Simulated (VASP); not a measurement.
Here is a VASP 6.6.1 calculation.

File INCAR:

```
  PREC = Accurate
  ENCUT = 600
  EDIFF = 1E-6
  ISMEAR = -1
  SIGMA = 0.05
  LREAL = False
  LASPH = True
  NELM = 80
  ALGO = Normal
  ISIF = 3
  LWAVE = False
  LCHARG = False
  GGA = PE
  IVDW = 11
  IBRION = 2
  NSW = 40
  EDIFFG = -0.02
```

KPOINTS

```
Automatic mesh
0
Gamma
  8 8 4
```

POSCAR

```
GaP
1.0
    3.8417188846      0.0000000000      0.0000000000
   -1.9208594423      3.3270261483      0.0000000000
    0.0000000000      0.0000000000      6.3329327300
Ga P
2 2
Direct
    0.3333333333      0.6666666667      0.0000544900
    0.6666666667      0.3333333333      0.5000544900
    0.3333333333      0.6666666667      0.3739455100
    0.6666666667      0.3333333333      0.8739455100
```

Potentials or basis: VASP PAW PBE potentials, release 64 (Ga_d, P).

Run with:

```sh
$ cat potpaw_PBE.64/Ga_d/POTCAR potpaw_PBE.64/P/POTCAR > POTCAR
$ mpirun -np 1 vasp_std > vasp.out
```

Question: Estimate the space group after relaxing (to 0.05 Å).

Answer: P6_3mc (No. 186).

Question: Estimate the relaxed cell.

Answer: a = 3.856 Å, b = 3.856 Å, c = 6.359 Å, α = 90.00°, β = 90.00°, γ = 120.00°.

Question: Predict the band gap on the k mesh.

Answer: 1.34 eV, direct.

Question: Estimate the relaxed volume.

Answer: 20.47 Å³/atom.

Step by step:
```tsv
step	energy change (eV)	largest force (eV/Å)	pressure (GPa)	volume (Å³)
1	0.0000	0.0118	0.87	80.94
2	-0.0021	0.0001	-0.36	82.23
3	-0.0026	0.0039	0.04	81.87
```

A k mesh can miss the band edges. Expect the measured gap to be larger: semilocal functionals such as PBE lack the derivative discontinuity.

Run time: the PBE+D3 cell relaxation behind this (4 atoms in its input) took 93 s (wall time) on one MPI rank of Intel Xeon Platinum 8488C (Sapphire Rapids). The host was shared with other jobs, which can slow a run.
